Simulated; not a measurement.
One run on ZrCu (Pm-3m): total moment held at 0.4 μB

Theory: DFT, PBE, all-electron PAW with datasets made for the crystal, scalar-relativistic.

Command: `dft run input.yaml --threads 1 --pin off --max-ram 3072MiB --backend cpu --events-out ev --progress --plain --runs-dir out`

```yaml
crystal:
  lattice:
    - [3.25266425, 0.0, 0.0]
    - [0.0, 3.25266425, 0.0]
    - [0.0, 0.0, 3.25266425]
  atoms:
    - { symbol: Zr, position: [0.5, 0.5, 0.5], spin: 0.2 }
    - { symbol: Cu, position: [0.0, 0.0, 0.0], spin: 0.2 }
magnetization:
  spin_polarized: true
  initial_magnetization: 0.4
  spin_locking: { lock_magnetization: hard }
kpoints:
  mp_grid: { grid: [10, 10, 10] }
scf:
  occupations: { method: fermi_dirac, width: 0.05 }
  lower_state_search: "off"
hamiltonian:
  xc: pbe
  pseudopotentials: { kind: all_electron, datasets: crystal }
output:
  forces: true
  stress: true
  eigenvalues: false
```

The program prints:

```
settings of this run that can trade accuracy for cost: output.eigenvalues: false. Do not mix this run's numbers with those of runs without the same settings; the input reference describes each key
hamiltonian.pseudopotentials.datasets: crystal makes datasets for this crystal and solves the spheres of its atoms anew in each pass: cutoff 240.0 eV, the density's 960.0 eV; for an error of 0.50 meV an atom under PBE, 1.0 meV for the cell; an energy difference from a run of another recipe may be off by several times the error for the cell, under r2SCAN by more, where some 0.1 meV an atom stays at …
band count auto-derived: 17 (N_el = 23.0; filled up to band 12; 16 by the electrons, moments and atoms)
Engine: dft
Pseudopotentials: kind: all_electron
Pseudopotential: Zr, paw, valence charge 12, recommended cutoff 240 eV (normal), crystal/all_electron/pbe/scalar/gaussian/Zr, Koelling and Harmon's equation, gaussian nucleus
Pseudopotential: Cu, paw, valence charge 11, recommended cutoff 240 eV (normal), crystal/all_electron/pbe/scalar/gaussian/Cu, Koelling and Harmon's equation, gaussian nucleus
Functional definition: PBE
  parameter kappa = 0.804
  parameter beta = 0.06672455060314922
  exchange = pbe_x(kappa = kappa, mu = beta*pi^2/3)
  correlation = pbe_c(beta = beta)
Crystal: 2 atoms, lattice volume = 34.413 Å³
Basis set: ecut = 240 eV, 257 PW (Γ), exchange–correlation on 36×36×36 points (8 copies of the dense FFT grid, shifted against one another)
Bands: 17, of which v1, the nominal top of the filled ones, is band 12 counted from 1 (11 counted from 0)
Symmetry: 48 space group operations
Space group: Pm-3m (ITA 221), of the structure as read, at distance tolerance 3.3e-5 Å
Magnetic group: BNS 221.92 (UNI 1594), of the structure as read, at distance tolerance 3.3e-5 Å
k-points: 56 of 1000
Non-local potential: Zr, projectors of the file, l = 0: 2, l = 1: 2, l = 2: 2
Non-local potential: Cu, projectors of the file, l = 0: 1, l = 1: 1, l = 2: 2
PAW form: soft (Blöchl's): semilocal exchange-correlation on the pseudo side does not see the compensation charge
PAW one-centre angular grid: Zr, 590 points (default); XC on its mesh's 1891 points in the sphere
PAW one-centre angular grid: Cu, 590 points (default); XC on its mesh's 1925 points in the sphere
Initial density: superposition of atomic densities (chi_scale 0.1, normalization cell)
Starting moments: Σ|m| = 0.4 μB on 2 of 2 sites
Initial wavefunctions: pseudopotential atomic-orbital guess
Functional: x = pbe(κ = 0.804, μ = 0.2195149727645171), c = pbe(β = 0.06672455060314922)
iter 1 solved again at ethr=9.16e-2 eV; its pass at ethr=1.00e-1 eV (dr2=2.11e1 eV) is discarded
SCF iter   1: F=—  HF=-142964.203508 eV  |F-HF|=—  |Δ(HF+E_count)|=         —  Δρ=1.20e-1 (↑1.12e-1 ↓1.20e-1)  dr2=2.15e1  dr2_m=1.12e-2  M=0.400 μB ∫|m|=0.400 μB  β_m=0.30  ethr=9.16e-2  ⟨swp⟩=2.0  Hψ=9505  notcnv=0
preconditioner: auto → none  [metal: Δε(μ)=0.023 eV  Ē_g=12.860 eV  σ=0.050 eV  W_gap=0.11  n_scr=6 (ndim 8)  ℏωp=29.0 eV  f_vac=0.000  D(μ)=3.63/eV (n_scr^D=56)  sad-step TF]
[...]
SCF iter   9: F=—  HF=-142961.653232 eV  |F-HF|=—  |Δ(HF+E_count)|=   4.53e-5  Δρ=7.22e-5 (↑6.60e-5 ↓7.22e-5)  dr2=8.48e-6  dr2_m=2.19e-7  M=0.400 μB ∫|m|=0.401 μB  β_m=0.87  ethr=3.86e-8  ⟨swp⟩=4.0  Hψ=4506  notcnv=0
SCF iter  10: F=—  HF=-142961.653232 eV  |F-HF|=—  |Δ(HF+E_count)|=   4.27e-7  Δρ=3.71e-5 (↑3.40e-5 ↓3.71e-5)  dr2=2.32e-6  dr2_m=3.59e-8  M=0.400 μB ∫|m|=0.401 μB  β_m=0.94  ethr=3.69e-8  ⟨swp⟩=2.0  Hψ=3240  notcnv=0
SCF iter  11: F=—  HF=-142961.653232 eV  |F-HF|=—  |Δ(HF+E_count)|=   2.16e-7  Δρ=9.81e-6 (↑8.55e-6 ↓9.81e-6)  dr2=1.38e-7  dr2_m=1.19e-9  M=0.400 μB ∫|m|=0.401 μB  β_m=0.97  ethr=1.01e-8  ⟨swp⟩=2.5  Hψ=3340  notcnv=0
SCF iter  12: F=-142961.653232 eV  HF=-142961.653232 eV  |F-HF|=3.75e-9  |Δ(HF+E_count)|=   1.45e-8  Δρ=1.31e-6 (↑1.10e-6 ↓1.31e-6)  dr2=1.79e-9  dr2_m=2.09e-11  M=0.400 μB ∫|m|=0.401 μB  ethr=6.00e-10  ⟨swp⟩=3.0  Hψ=3685  notcnv=0
SCF 1 converged in 12 iterations: F = -142961.653236 eV  dr2 = 1.79e-9
[...]
Spin contamination: -0.0656 ħ² per cell (⟨S²⟩ above its minimum at these occupations)
Per-site moments (μB) at R_I (Å): [(0.20051664490584595, 1.1619670715736017), (0.06461116199895975, 1.1619670715736017)]
Free energy (F): -142961.653236 eV
Harris-Foulkes:  -142961.653236 eV  (|F-HF|=3.75e-9)
Internal energy: -142961.632736 eV  (E = F + TS)
E sigma→0 (E₀):  -142961.642986 eV
Entropy (-TS):   -0.020499 eV (-10.250 meV/atom)
Past the cutoff: the bands carry plane waves up to 1.75 times it, of which those up to 1.5 times it add -0.000865 eV an atom, each by itself; the spheres take 0.000270 eV an atom off the energy for waves past 1.75 times it
By the cutoff:   a pressure is off by up to 0.007 GPa (1.2 times the spheres' own share and the shells' term, over an atom's volume, and 0.004 GPa: a bound that held against runs at twice the plane waves)
Past the cutoffs: a stress includes 0.0016 GPa for waves and charges beyond them, in addition to the slope of what the spheres take
In the spheres:  the bands' charges fall short by 1.2e-6 e at most (sound up to 1e-3)
Fermi energy:    16.453196 (↑ 16.460209, ↓ 16.446183) eV
--- Per-component energies (eV) ---
  E_band       = 75.814494
  E_kinetic    = 245.663413
  E_local      = -885.914481  (includes V_loc(G=0)·N_el)
  E_nonlocal   = -7.272070
  E_hartree    = 478.393685
  E_xc         = -112.481522
  E_vxc        = -144.086737  (∫ρ·V_xc dr)
  E_paw        = -144727.887632  (= ΣΔE_a)
  E_vpaw       = -4270.159959  (= ΣTr[D̂ρ^β])
  E_ewald      = -2132.932311
  E_smearing   = -0.020499  (= −TS)
  E_closure    = 4180.798183  (closes the sum)
  Σ components = -142961.653236   (vs F -142961.653236, Δ=0.00e0)
  The terms above E_closure are by the made datasets' own strengths, without shells solved beside the bands.
--- Forces (eV/Å), atoms counted from 1 ---
  atom   1  Zr     0.00000000     0.00000000    -0.00000000
  atom   2  Cu    -0.00000000     0.00000000    -0.00000000
  max |Σ_I F_I| component: 5.51e-30 eV/Å
--- Stress (GPa, compression-positive) ---
        2.201671       0.000000       0.000000
        0.000000       2.201671       0.000000
        0.000000       0.000000       2.201671
  P = ⅓ Tr σ = 2.2017 GPa (22.017 kbar)
settings of this run that can trade accuracy for cost: output.eigenvalues: false. Do not mix this run's numbers with those of runs without the same settings; the input reference describes each key
```

Site moments (μB): Zr1 0.20, Cu2 0.06. Cell moment 0.40 μB.

The magnetic group in the log treats spin as a scalar label, without spin–orbit coupling.

The runs typed with the search for lower states off end where their start leads. None of this fixes the real material's magnetic order: only patterns that fit the cell were computed, at zero temperature, with a functional that can overstate moments.

It took 13 s on 1 thread of Intel(R) Xeon(R) Platinum 8375C CPU @ 2.90GHz (Ice Lake) (shared host), peak memory 0.56 GiB.
